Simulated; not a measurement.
# How long does this run take?

```yaml
crystal:
  lattice:
    - [6.36, 0.0, 0.0]
    - [-3.18, 5.507921568, 0.0]
    - [0.0, 0.0, 10.332]
  atoms:
    - { symbol: Pb, position: [0.1666666666, 0.3333333334, 0.0] }
    - { symbol: Ga, position: [0.1666666666, 0.3333333334, 0.5] }
    - { symbol: Ga, position: [0.1666666666, 0.8333333334, 0.0] }
    - { symbol: Ga, position: [0.1666666666, 0.8333333334, 0.5] }
    - { symbol: Ga, position: [0.6666666666, 0.3333333334, 0.0] }
    - { symbol: Ga, position: [0.6666666666, 0.3333333334, 0.5] }
    - { symbol: Ga, position: [0.6666666666, 0.8333333334, 0.0] }
    - { symbol: Ga, position: [0.6666666666, 0.8333333334, 0.5] }
    - { symbol: Ga, position: [0.3333333334, 0.1666666666, 0.25] }
    - { symbol: Ga, position: [0.3333333334, 0.1666666666, 0.75] }
    - { symbol: Ga, position: [0.3333333334, 0.6666666666, 0.25] }
    - { symbol: Ga, position: [0.3333333334, 0.6666666666, 0.75] }
    - { symbol: Ga, position: [0.8333333334, 0.1666666666, 0.25] }
    - { symbol: Ga, position: [0.8333333334, 0.1666666666, 0.75] }
    - { symbol: Ga, position: [0.8333333334, 0.6666666666, 0.25] }
    - { symbol: Ga, position: [0.8333333334, 0.6666666666, 0.75] }
    - { symbol: "N", position: [0.1666666666, 0.3333333334, 0.1875] }
    - { symbol: "N", position: [0.1666666666, 0.3333333334, 0.6875] }
    - { symbol: "N", position: [0.1666666666, 0.8333333334, 0.1875] }
    - { symbol: "N", position: [0.1666666666, 0.8333333334, 0.6875] }
    - { symbol: "N", position: [0.6666666666, 0.3333333334, 0.1875] }
    - { symbol: "N", position: [0.6666666666, 0.3333333334, 0.6875] }
    - { symbol: "N", position: [0.6666666666, 0.8333333334, 0.1875] }
    - { symbol: "N", position: [0.6666666666, 0.8333333334, 0.6875] }
    - { symbol: "N", position: [0.3333333334, 0.1666666666, 0.4375] }
    - { symbol: "N", position: [0.3333333334, 0.1666666666, 0.9375] }
    - { symbol: "N", position: [0.3333333334, 0.6666666666, 0.4375] }
    - { symbol: "N", position: [0.3333333334, 0.6666666666, 0.9375] }
    - { symbol: "N", position: [0.8333333334, 0.1666666666, 0.4375] }
    - { symbol: "N", position: [0.8333333334, 0.1666666666, 0.9375] }
    - { symbol: "N", position: [0.8333333334, 0.6666666666, 0.4375] }
    - { symbol: "N", position: [0.8333333334, 0.6666666666, 0.9375] }
total_charge: -1
kpoints:
  mp_grid: { grid: [4, 4, 2] }
scf:
  occupations: { method: fermi_dirac, width: 0.01 }
hamiltonian:
  xc: pbe
  pseudopotentials: { kind: paw }
output:
  forces: true
  stress: true
  populations: true
  efg:
    quadrupole_moments_barn: { Ga: 0.107, "N": 0.02044 }
    contact_densities: true
  write_density: true
  write_potential: true
  elf: true
  volumetric_format: npy
relax:
  f_tol: 0.03
  max_steps: 40
```

```sh
dft run input.yaml --threads 1 --pin off --max-ram 3072MiB --backend cpu --events-out ev --progress --plain --runs-dir out
```

It runs on 1 thread of Arm Neoverse V2 (aarch64; 8 cores open to the job, memory cap 3.0 GiB, no GPU), a shared host with a load of 0.4 a core.

(1) How much time and memory should be set aside?

## Answers

(1) About 7.9 min of wall time (7.9 min of CPU time) and 1.1 GiB. The run holds 290 valence electrons in 177 bands, about 7067 plane waves a k-point and 8 irreducible k-points, and took 56 SCF iterations, over 9 ionic steps. Times on a shared host vary by tens of per cent.
